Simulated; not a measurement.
The system is TePtSe.

```xyz
3
Lattice="3.9077 0.0000 0.0000 -1.9538 3.3841 0.0000 0.0000 0.0000 5.3424" Properties=species:S:1:pos:R:3 pbc="T T T"
Pt    0.0000    2.2561    5.3023
Te    0.0000    0.0000    1.3496
Se    1.9538    1.1280    4.0330
```

The cell comes from a database or a generator and needn't be the stable form of this composition.

Base run:

| Quantity | Value |
| --- | --- |
| Program | unnamed code |
| Functional | PBEsol |
| Potentials or basis | built-in PAW |
| Cutoff | 420 eV (not typed: the program's choice for these potentials) |
| k mesh | 8 × 8 × 5 |
| Occupations | fermi-dirac, width 0.05 eV |
| Spin | no spin polarisation |

Its results: band gap on the k mesh none (metal or under the smearing width); pressure -2.4 GPa; largest force 0.107 eV/Å.

Q: The run is repeated on the same cell with these changes: hubbard terms from none to Pt d U = 8 eV; hubbard projectors from none to ortho-atomic (the default). What comes out?

A: Band gap on the k mesh none (metal or under the smearing width); pressure -1.8 GPa; largest force 0.161 eV/Å.

Caveats: the PAW data sets come from PBE, with cores solved anew for the run's functional, which leaves a small shift of forces and pressure; spin-orbit coupling is left out, which moves the levels of the heavy elements (some runs); U without spin polarisation on a metal has little footing (some runs).

Time and hardware: of two timed runs behind this (inputs of 3 atoms), the shorter took 27 s of wall time and the longer 33 s, on 2 threads of Intel Xeon at 2.5 GHz (Skylake/Cascade Lake). For example: PBEsol band structure, 27 s. Launch command: `dft run input.yaml --threads 2 --pin off --max-ram 5632MiB --backend cpu --events-out ev --progress --plain --runs-dir out`. The hosts were shared with other jobs. The program was a development build.
